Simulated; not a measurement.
Runs of the program on Si. Symmetry: P6/mmm, No. 191, hexagonal system. The conventional cell has a = 2.621 Å, b = 2.621 Å, c = 2.466 Å, α = 90.00°, β = 90.00°, γ = 120.00°. Si (site symmetry 6/mmm) is surrounded by 8 Si at 2.47 to 2.62 Å. This isn't the form of Si at room conditions, which is diamond.

```tsv
task	level	cell	smearing	points for each segment of the path	gap on the mesh (eV)	pressure (GPa)	relaxed volume (Å³/atom)
relaxation of cell and atoms	BLYP	relaxed	fermi-dirac 0.05 eV	-	none	0.0	(a)
relaxation of cell and atoms	LDA	relaxed	fermi-dirac 0.05 eV	-	none	0.0	14.52
band structure	LDA	as given	fermi-dirac 0.05 eV	14	none	-1.0	-
band structure	revPBE	as given	fermi-dirac 0.05 eV	14	none	4.2	-
band structure	PBE	as given	fermi-dirac 0.05 eV	14	none	3.1	-
single point	PBE	as given	gaussian 0.013 eV	-	none	3.1	-
single point	PBE	as given	gaussian 0.012 eV	-	none	3.1	-
relaxation of cell and atoms	revPBE	relaxed	fermi-dirac 0.05 eV	-	none	0.0	15.20
band structure	BLYP	as given	fermi-dirac 0.05 eV	14	none	(b)	-
relaxation of cell and atoms	PBE	relaxed	fermi-dirac 0.05 eV	-	none	0.0	15.05
single point	PBE	as given	gaussian 0.015 eV	-	none	3.1	-
band structure	PBEsol	as given	fermi-dirac 0.05 eV	14	none	(c)	-
```

Alike in all rows: potentials or basis built-in PAW; no spin polarisation; k mesh 12 × 12 × 11; cutoff (eV) 420.

Task: Fill in the values left out.

Result: (a) 16.30; (b) 10.3; (c) 0.5.

Caveats: the PAW data sets come from PBE, with cores solved anew for the run's functional, which leaves a small shift of forces and pressure (some runs); the plane-wave basis is chosen anew once the cell has moved, so the energies of steps on either side of that aren't comparable (some runs).

A gap of «none» marks a metal or a gap under the smearing width.

Time and hardware: 12 timed runs behind this needed 0.53 to 4.5 s of wall time each (median 1.3 s), on 2 threads of Arm Neoverse V1. Among them: PBE single point (3 runs), 0.53 to 0.54 s each; BLYP band structure, 1 s; LDA band structure, 1.3 s; PBEsol band structure, 1.3 s; LDA cell relaxation, 3.2 s; BLYP cell relaxation, 4.5 s. Launch command: `dft run input.yaml --threads 2 --pin off --max-ram 5632MiB --backend cpu --events-out ev --progress --plain --runs-dir out`. This isn't a like-for-like benchmark. The hosts were shared with other jobs. The program was a development build.
